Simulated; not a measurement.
## Rb2PdBr6, settings compared

Input:

```yaml
crystal:
  lattice:
    - [0.0, 5.048794, 5.048794]
    - [5.048794, 0.0, 5.048794]
    - [5.048794, 5.048794, 0.0]
  atoms:
    - { symbol: Pd, position: [0.0, 0.0, 0.0] }
    - { symbol: Rb, position: [0.25, 0.25, 0.25] }
    - { symbol: Rb, position: [0.75, 0.75, 0.75] }
    - { symbol: Br, position: [0.75, 0.25, 0.25] }
    - { symbol: Br, position: [0.25, 0.75, 0.25] }
    - { symbol: Br, position: [0.25, 0.75, 0.75] }
    - { symbol: Br, position: [0.75, 0.25, 0.75] }
    - { symbol: Br, position: [0.25, 0.25, 0.75] }
    - { symbol: Br, position: [0.75, 0.75, 0.25] }
  symmetry: { tolerance: 0.0003 }
kpoints:
  mp_grid: { grid: [3, 3, 3], shift: [0, 0, 0] }
magnetization:
  spin_polarized: false
scf:
  occupations: { method: fermi_dirac }
hamiltonian:
  pseudopotentials: { kind: paw }
  xc: pbe
basis:
  ecutwfc: 420
output:
  forces: true
  stress: true
  eigenvalues: true
  write_density: true
  write_potential: true
  elf: true
  volumetric_format: npy
```

The command:

```bash
dft run input.yaml --threads 1 --pin off --max-ram 2560MiB --backend cpu --events-out ev --progress --plain --runs-dir out
```

Origin of the cell: a database entry, scaled a little.

The smearing width isn't typed, so it takes its default of 0.1 eV.

Output of this run (shortened):

```
Pseudopotentials: kind: paw
Pseudopotential: Pd, paw, valence charge 18, recommended cutoff 420 eV (normal), Pd.paw
Pseudopotential: Rb, paw, valence charge 9, recommended cutoff 420 eV (normal), Rb.paw
Pseudopotential: Br, paw, valence charge 7, recommended cutoff 420 eV (normal), Br.paw
Functional definition: PBE
  exchange = pbe_x(kappa = kappa, mu = beta*pi^2/3)
  correlation = pbe_c(beta = beta)
Crystal: 9 atoms, lattice volume = 257.391 Å³
Basis set: ecut = 420 eV, 5029 PW (Γ), exchange–correlation on 96×96×96 points (8 copies of the dense FFT grid, shifted against one another)
Bands: 48, of which v1, the nominal top of the filled ones, is band 39 counted from 1 (38 counted from 0)
Symmetry: 48 space group operations
Space group: Fm-3m (ITA 225), of the structure as read, at distance tolerance 1.9e-3 Å
[… 7 lines left out …]
Initial density: superposition of atomic densities (neutral atoms: chi_scale 0, normalization atom), corrected by the library's trained network
Functional: x = pbe(κ = 0.804, μ = 0.219515), c = pbe(β = 0.066725)
SCF iter   1: F=—  HF=-30215.107833 eV  Δρ=2.46e-3  dr2=2.30e-2  defer=2
SCF iter   2: F=—  HF=-30215.108236 eV  Δρ=8.72e-4  dr2=3.41e-3  defer=3
SCF iter   3: F=—  HF=-30215.108201 eV  Δρ=1.92e-4  dr2=2.15e-4  defer=3
SCF iter   4: F=—  HF=-30215.108192 eV  Δρ=5.23e-5  dr2=1.21e-5  defer=3
SCF iter   5: F=—  HF=-30215.108044 eV  Δρ=1.52e-5  dr2=1.36e-6  defer=3
SCF iter   6: F=-30215.108045 eV  HF=-30215.108045 eV  Δρ=4.58e-6  dr2=7.71e-8
SCF 1 converged in 6 iterations: F = -30215.108045 eV  dr2 = 7.71e-8
SCF converged after 6 iterations
Free energy (F): -30215.108045 eV
Harris-Foulkes:  -30215.108045 eV  (|F-HF|=2.09e-8)
Internal energy: -30215.062557 eV  (E = F + TS)
E sigma→0 (E₀):  -30215.085301 eV
Entropy (-TS):   -0.045488 eV (-5.054 meV/atom)
Fermi energy:    4.623633 eV
--- Per-component energies (eV) ---
  E_band       = -590.668213
  E_kinetic    = 1697.793134
  E_local      = -6147.011566  (includes V_loc(G=0)·N_el)
  E_nonlocal   = 984.602005
  E_hartree    = 2225.756443
  E_xc         = -2016.110618
  E_vxc        = -1106.214998  (∫ρ·V_xc dr)
  E_paw        = -22465.450709  (= ΣΔE_a)
  E_vpaw       = -471.337117  (= ΣTr[D̂ρ^β])
  E_aug_tail   = 0.000212  (compensation charges beyond the density's cutoff)
  E_ewald      = -4494.641458
  E_smearing   = -0.045488  (= −TS)
  Σ components = -30215.108045   (vs F -30215.108045, Δ=0.00e0)
--- Forces (eV/Å), atoms counted from 1 ---
  atom   1  Pd    -0.000000     0.000000     0.000000
  atom   2  Rb    -0.000000     0.000000    -0.000000
  atom   3  Rb    -0.000000     0.000000     0.000000
  atom   4  Br    -0.408568    -0.000000    -0.000000
  atom   5  Br     0.000000    -0.408568    -0.000000
  atom   6  Br     0.408568     0.000000     0.000000
  atom   7  Br     0.000000     0.408568     0.000000
  atom   8  Br     0.000000     0.000000    -0.408568
  atom   9  Br     0.000000     0.000000     0.408568
  max |Σ_I F_I| component: 2.05e-16 eV/Å
--- Stress (GPa, compression-positive) ---
        2.296304       0.000000      -0.000000
        0.000000       2.296304       0.000000
        0.000000       0.000000       2.296304
  P = ⅓ Tr σ = 2.2963 GPa (22.963 kbar)
```

The same input was run again with these changes:

1. `basis.ecutwfc` 420 → "800 eV"; `basis.xc_grid` default → 3
2. `kpoints.mp_grid.grid` [3, 3, 3] → [2, 2, 2]; `basis.xc_grid` default → 4; `basis.ecutwfc` 420 → "51.4 Ry"
3. `scf.mixing.preconditioner` default → kerker_dos; `basis.ecutwfc` 420 → "250 eV"; `scf.lower_state_search` default → standard
4. `scf.n_extra_bands` default → 4; `scf.lower_state_search` default → light; `hamiltonian.dispersion` default → d4

| run | end | SCF iterations | P (GPa) | max force component (eV/Å) | moment (μB) | ΔE(σ→0) (meV/atom) |
| --- | --- | --- | --- | --- | --- | --- |
| base | converged | 6 | 2.30 | 0.409 | – | 0 |
| 1 | converged | 6 | 2.29 | 0.410 | – | -0.98 |
| 2 | converged | 7 | 2.48 | 0.304 | – | 8.08 |
| 3 | converged | 8 | 2.41 | 0.365 | – | 329.38 |
| 4 | converged | 6 | 1.10 | 0.404 | – | – |

Energies are compared only where functional, datasets, charge and starting cell are the same.

Not properties of the system: run 2 (too coarse or loose: `kpoints.mp_grid.grid` = [2, 2, 2]), run 3 (too coarse or loose: `basis.ecutwfc` = "250 eV").

Caveats of the base run: the k mesh is coarse if the cell is a metal.

Run 3: the cutoff lies below the datasets' advice.

The base run took 2.7 s on 1 thread of Intel(R) Xeon(R) 6975P-C (Granite Rapids) (shared host), peak memory 0.51 GiB, from the program's own first density.
